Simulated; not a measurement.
# LaAs2

Level of theory: DFT, r²SCAN, scalar-relativistic, no spin polarisation; plane waves to 500 eV with PAW datasets, Γ-centred 6×4×4 mesh, 0.05 eV Gaussian smearing; PAW files: the program's generated set soft_2.

```yaml
crystal:
  lattice:
    - [4.25950, 0.00000, 0.00268]
    - [0.00000, 6.97939, 0.00000]
    - [-3.06693, 0.00000, 10.27755]
  atoms:
    - { symbol: As, position: [0.46622, 0.34993, 0.16950] }
    - { symbol: As, position: [0.53378, 0.84993, 0.33050] }
    - { symbol: As, position: [0.53378, 0.65007, 0.83050] }
    - { symbol: As, position: [0.46622, 0.15007, 0.66950] }
    - { symbol: As, position: [0.28563, 0.62290, 0.45113] }
    - { symbol: As, position: [0.71437, 0.12290, 0.04887] }
    - { symbol: As, position: [0.71437, 0.37710, 0.54887] }
    - { symbol: As, position: [0.28563, 0.87710, 0.95113] }
    - { symbol: La, position: [0.91197, 0.68588, 0.13964] }
    - { symbol: La, position: [0.08803, 0.18588, 0.36036] }
    - { symbol: La, position: [0.08803, 0.31412, 0.86036] }
    - { symbol: La, position: [0.91197, 0.81412, 0.63964] }
```

The chain of runs began from a structure of the Materials Project database, expanded in volume; all values here are this work's own. Such entries can be computed or ordered models and not known phases.

The cell has space group P2_1/c (read at 0.01 Å). In it the stress is 0.00, 0.01, 0.01, 0.00, 0.00, 0.00 GPa and the largest force component 0.001 eV/Å. Each change below starts from this cell, without further relaxation. Stress is in GPa, positive in compression, in the order xx, yy, zz, yz, xz, xy; energies are counted from the cell above.

Problem. One atom was moved along a Cartesian axis, and these forces appeared. Which atom, and about how far?
```
atom  Fx (eV/Å)      Fy      Fz
 As1     -0.002  -0.003   0.008
 As2      0.004   0.026  -0.014
 As3      0.001   0.002   0.001
 As4      0.071   0.128  -0.076
 As5     -0.114   0.112  -0.047
 As6      0.000  -0.002   0.005
 As7      0.031  -0.382   0.068
 As8      0.001   0.001   0.004
 La9      0.000   0.002  -0.009
La10      0.001   0.041   0.044
La11      0.002   0.000  -0.010
La12      0.005   0.074   0.026
```

Solution. Atom 7 (As) is moved by 0.05 Å along y; the energy changes by 9.5 meV per cell.

Problem. A single strain component, atoms carried along, gave the stress -0.01, 0.07, -0.06, 0.00, -0.54, 0.00. Which component, and about how large?

Solution. An engineering strain of 1 % in xz; the energy changes by 5.2 meV per cell.

Problem. All atoms and the cell are disturbed at random:
```
CELL_PARAMETERS angstrom
4.25952 0.00123 -0.00118
0.00200 6.96296 0.02900
-3.07631 0.04183 10.39951
ATOMIC_POSITIONS crystal
As 0.46630 0.32968 0.16255
As 0.50257 0.86201 0.32954
As 0.55828 0.66862 0.85046
As 0.50085 0.12566 0.68751
As 0.21210 0.63218 0.42507
As 0.76031 0.11517 0.06904
As 0.72894 0.39982 0.55166
As 0.23053 0.91961 0.95421
La 0.92901 0.66499 0.12438
La 0.10550 0.17440 0.35368
La 0.12592 0.30386 0.86487
La 0.87969 0.80399 0.62702
```
Give the energy change, the stress and the forces.

Solution. 1862.0 meV per cell; stress -1.48, 2.38, 0.73, 0.65, -1.12, -0.69 GPa. The gap on the mesh goes from 0.32 eV to 0.15 eV.
```
atom  Fx (eV/Å)      Fy      Fz
 As1     -0.275   1.061   0.745
 As2      1.139  -0.893  -0.639
 As3     -0.704   0.160  -0.976
 As4     -0.034   0.903  -0.654
 As5      0.609  -0.521   1.063
 As6     -0.226  -0.470  -1.477
 As7     -0.959  -1.319  -0.307
 As8      1.517  -1.857   0.190
 La9     -0.440   0.444   0.825
La10     -0.831   1.016   1.111
La11     -0.224   1.078  -0.623
La12      0.429   0.399   0.741
```

Scalar-relativistic only: spin–orbit splittings of the heavy atoms' levels are missing.

Of two of the runs behind this (r2SCAN single point; inputs of 12 atoms), the shorter took 1.8 min of wall time and the longer 3.3 min, on 4 threads of Arm Neoverse V1 or Intel Xeon Platinum 8259CL (Skylake/Cascade Lake). Launch command: `dft run input.yaml --threads 4 --pin off --max-ram 8192MiB --backend cpu --events-out ev --progress --plain --runs-dir out`. The hosts were shared with other jobs. The program was a development build.
